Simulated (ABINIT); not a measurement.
The system is ZrO2.

```
Zr O
1.0
     0.00000    2.54507    2.54507
     2.54507    0.00000    2.54507
     2.54507    2.54507    0.00000
Zr O
1 2
Direct
  0.00000 0.00000 0.00000
  0.75000 0.75000 0.75000
  0.25000 0.25000 0.25000
```

Measurements of this composition are mostly on another form, of space group No. 14.

Program: ABINIT 10.8.3 (patched build). Alike in all runs: no spin polarisation; cell as given; smearing fermi-dirac 0.05 eV.

Question: Order these runs on this cell by their pressure, lowest first.
A. level BLYP; potentials or basis JTH PAW PBE v2.0; k mesh 9 × 9 × 9; cutoff (eV) 626; fine-grid cutoff 1224.51 eV; mesh quality not flagged
B. level LDA; potentials or basis JTH PAW LDA v2.0; k mesh 5 × 5 × 5; cutoff (eV) 626; fine-grid cutoff 1224.51 eV; mesh quality coarse
C. level PW91; potentials or basis JTH PAW PBE v2.0; k mesh 9 × 9 × 9; cutoff (eV) 626; fine-grid cutoff 1224.51 eV; mesh quality not flagged
D. level r2SCAN; potentials or basis JTH PAW PBE v2.0; k mesh 7 × 7 × 7; cutoff (eV) 762; fine-grid cutoff 1360.57 eV; mesh quality not flagged

Answer: B (-10.1 GPa), D (-1.2 GPa), C (2.4 GPa), A (10.2 GPa).

Caveats: some runs use coarse meshes; the PAW data sets were made with another functional, which shifts forces and pressure a little (some runs).

Runs at the PBE level aren't shown here.

Wall-clock times with 3 atoms in the input: LDA single point, 5.7 s; BLYP band structure, 64 s; PW91 band structure, 66 s; r2SCAN single point, 68 s. They ran on one thread of Arm Neoverse V2. Launch command: `abinit run.abi > log 2>&1`. Each time covers all that its run computed. The hosts were shared, so the times are rough.
